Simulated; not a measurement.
# YNiC2: the cost of one run

Computed with an electronic-structure code (DFT, LDA, all-electron LAPW, scalar-relativistic, unless a step's input says otherwise).

1 further run of the same task is left out (set aside as unsound or not needed).

## (1) Starting point

Symmetry: Amm2, No. 38, orthorhombic system. Conventional cell: a = 3.611 Å, b = 4.486 Å, c = 5.982 Å, α = 90.00°, β = 90.00°, γ = 90.00°. Y (site symmetry mm2) has 8 C at 2.64 to 2.67 Å and 6 Ni at 2.95 Å as nearest neighbours. Around Ni (site symmetry mm2) lie 4 C at 1.93 to 1.98 Å. C (site symmetry m) is surrounded by 1 C at 1.37 Å and 2 Ni at 1.93 to 1.98 Å.

Coordinates:

```
CELL_PARAMETERS angstrom
3.61052 0.00000 0.00000
0.00000 2.24280 2.99123
0.00000 -2.24280 2.99123
ATOMIC_POSITIONS crystal
Y 0.00000 0.00314 0.00314
Ni 0.50000 0.61343 0.61343
C 0.50000 0.45584 0.15059
C 0.50000 0.15059 0.45584
```

Atoms are numbered in the order of the input: Y1, Ni2, C3, C4.

## (2) Free moments, LAPW

The input, input.yaml:

```yaml
crystal:
  lattice:
    - [3.61051776, 0.0, 0.0]
    - [0.0, 2.24279581, 2.99123466]
    - [0.0, -2.24279581, 2.99123466]
  atoms:
    - { symbol: "Y", position: [0.0, 0.00313647, 0.00313647], spin: 0.6 }
    - { symbol: Ni, position: [0.5, 0.61343209, 0.61343209], spin: 1.5 }
    - { symbol: C, position: [0.5, 0.45584038, 0.15059106] }
    - { symbol: C, position: [0.5, 0.15059106, 0.45584038] }
magnetization:
  spin_polarized: true
kpoints:
  mp_grid: { grid: [9, 9, 9] }
scf:
  occupations: { method: fermi_dirac, width: 0.1 }
  lower_state_search: "off"
hamiltonian:
  xc: lda
  pseudopotentials: { kind: all_electron, lapw: { basis_error: 0.001 } }
output:
  forces: true
  stress: true
  eigenvalues: false
  populations: true
```

Started as:

```bash
$ dft run input.yaml --threads 2 --pin off --max-ram 6144MiB --backend cpu --events-out ev --progress --plain --runs-dir out
```

Q: Estimate wall time and peak memory on 2 threads of Arm Neoverse V2, shared host.

About 5.8 min, with a peak of 1.5 GiB.
